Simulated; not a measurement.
The system is SbPd.

```
CELL_PARAMETERS angstrom
4.07530 0.00000 0.00000
-2.03765 3.52931 0.00000
0.00000 0.00000 5.59100
ATOMIC_POSITIONS crystal
Sb 0.66667 0.33333 0.75000
Sb 0.33333 0.66667 0.25000
Pd 0.00000 0.00000 0.50000
Pd 0.00000 0.00000 0.00000
```

| Item | Value |
| --- | --- |
| Program | unnamed code |
| Task | relaxation of cell and atoms |
| Functional | BLYP |
| Potentials or basis | built-in PAW |
| Cutoff | 420 eV (not typed: the program's choice for these potentials) |
| k mesh | 8 × 8 × 5 |
| Occupations | fermi-dirac, width 0.05 eV |
| Spin | no spin polarisation |

At the start: volume 20.10 Å³/atom.

**Question.** How do energy, volume and symmetry change on relaxing?

**Answer.** It ends after 5 steps and the volume is 22.70 Å³/atom (+12.9 %); space group P6_3/mmc (No. 194, to 0.05 Å).

Step by step:
```csv
step,energy change (eV),largest force (eV/Å),volume (Å³)
1,0.0000,0.0000,80.42
2,-0.3826,0.0000,92.36
3,-0.3903,0.0000,91.13
4,-0.3907,0.0000,90.82
5,-0.3939,0.0000,90.82
```

Final structure:
```yaml
crystal:
  lattice:
    - [4.22956, 0.00000, 0.00000]
    - [-2.11478, 3.66291, 0.00000]
    - [0.00000, 0.00000, 5.86193]
  atoms:
    - { symbol: Sb, position: [0.66667, 0.33333, 0.75000] }
    - { symbol: Sb, position: [0.33333, 0.66667, 0.25000] }
    - { symbol: Pd, position: [0.00000, 0.00000, 0.50000] }
    - { symbol: Pd, position: [0.00000, 0.00000, 0.00000] }
```

Caveat: the plane-wave basis is chosen anew once the cell has moved, so the energies of steps on either side of that aren't comparable; the PAW data sets come from PBE, with cores solved anew for the run's functional, which leaves a small shift of forces and pressure.

Timing: a run of the BLYP cell relaxation behind this (4 atoms in its input) needed 44 s of wall time on one thread of Intel Xeon at 2.3 GHz, with a peak memory of 0.46 GiB. Launch command: `dft run input.yaml --threads 1 --pin off --max-ram 3584MiB --backend cpu --events-out ev --progress --plain --runs-dir out`. The host was shared with other jobs. The program was a development build.
